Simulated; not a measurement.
A plane-wave DFT run (scalar-relativistic PAW potentials unless the input names others): input and command.

```yaml
crystal:
  lattice:
    - [4.2388732413, 0.0, 0.0]
    - [-2.1194366207, 3.6709719103, 0.0]
    - [0.0, 0.0, 13.6576580241]
  atoms:
    - { symbol: Cd, position: [0.3333333333, 0.6666666667, -2.59583e-05] }
    - { symbol: Cd, position: [0.6666666667, 0.3333333333, 0.4999740417] }
    - { symbol: I, position: [0.3333333333, 0.6666666667, 0.373265438] }
    - { symbol: I, position: [0.6666666667, 0.3333333333, 0.873265438] }
    - { symbol: I, position: [0.0, 0.0, 0.6267605203] }
    - { symbol: I, position: [0.0, 0.0, 0.1267605203] }
basis:
  ecutwfc: 420
kpoints:
  mp_grid: { grid: [9, 9, 2] }
hamiltonian:
  xc: pbe
  dispersion: d3bj
scf:
  occupations: { method: gaussian, width: 0.02 }
  mixing_beta: 400
  max_iter: 100
output:
  forces: true
  eigenvalues: true
  stress: true
```

```bash
dft run input.yaml --threads 1 --pin off --max-ram 2560MiB --backend cpu --events-out ev --progress --plain --runs-dir out
```

Task: What will the program do with this input?

Result: The program refuses it, because of a keyword of another program (scf.mixing_beta: not typed → 400). Without that key it is accepted.

Abridged log:
```
Error: YAML parse error: error: line 22 column 3: unknown field `mixing_beta`, expected one of max_iter, algorithm, n_extra_bands, self_checks, convergence, lower_state_search, omitted_lower_state_checks, lower_solution_reach, mixing, occupations, eigensolver, initial_density, exx
  --> <input>:22:3
   |
20 | scf:
21 |   occupations: { method: gaussian, width: 0.02 }
22 |   mixing_beta: 400
   |   ^ unknown field `mixing_beta`, expected one of max_iter, algorithm, n_extra_bands, self_checks, convergence, lower_state_search, omitted_lower_state_checks, lower_solution_reach, mixing, occupations, eigensolver, initial_density, exx
23 |   max_iter: 100
24 | output:
   |
```